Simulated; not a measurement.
AgBiS$_{2}$: what symmetry allows forces and stress to be

```
CELL_PARAMETERS angstrom
2.03761 1.17641 6.31421
-2.03761 1.17641 6.31421
0.00000 -2.35283 6.31421
ATOMIC_POSITIONS crystal
Ag 0.50000 0.50000 0.50000
Bi 0.00000 0.00000 0.00000
S 0.24963 0.24963 0.24963
S 0.75037 0.75037 0.75037
```

Theory: DFT PBE, scalar-relativistic, plane waves, PAW.

Settings: cutoff 420 eV, Γ-centred mesh 12×12×12 on the computed 4-atom cell, Gaussian smearing of 0.05 eV; no spin polarisation.

This distorted cell has space group R-3m, with 12 operations.

Question: Without a calculation: in which directions can each atom feel a force?

Answer: A force must be left unchanged by every operation that keeps its atom in place, so it lies in the space that those operations leave fixed. Atoms that the group maps onto each other feel forces of one size.
| atom | site symmetry | operations at the site | equivalent to atom | allowed force (Cartesian) |
| --- | --- | --- | --- | --- |
| Ag1 | -3m | 12 | 1 | none |
| Bi2 | -3m | 12 | 2 | none |
| S3 | 3m | 6 | 3 | along (0.00, 0.00, 1.00) |
| S4 | 3m | 6 | 3 | along (0.00, 0.00, 1.00) |

That leaves 1 independent force component of 12. A relaxation in this cell that keeps the symmetry moves the atoms in these directions alone.

Question: And the stress tensor?

Answer: It must be invariant under the point group, which leaves 2 independent components: yz, xz, xy vanish; xx = yy.

Question: Do the computed values obey this?

Answer: Yes. Forces (eV/Å):
```
Ag1  0.000  0.000  0.000
Bi2  0.000  0.000  0.000
S3   0.000  0.000 -0.319
S4   0.000  0.000  0.319
```

Stress (GPa, compression positive, xx yy zz yz xz xy): -0.06 -0.06 0.84 0.00 0.00 0.00. The program imposes the same operations on density, forces and stress, so this confirms the analysis and is no independent test of the calculation.

Spin–orbit coupling is left out, which can shift energies with elements as heavy as these.

The PBE single point behind this (4 atoms in its input) needed 34 s on one thread (processor not recorded). The command was `dft run input.yaml --threads 1 --pin off --max-ram 1331MiB --backend cpu --events-out ev --progress --plain --runs-dir out`. The program was a development build.
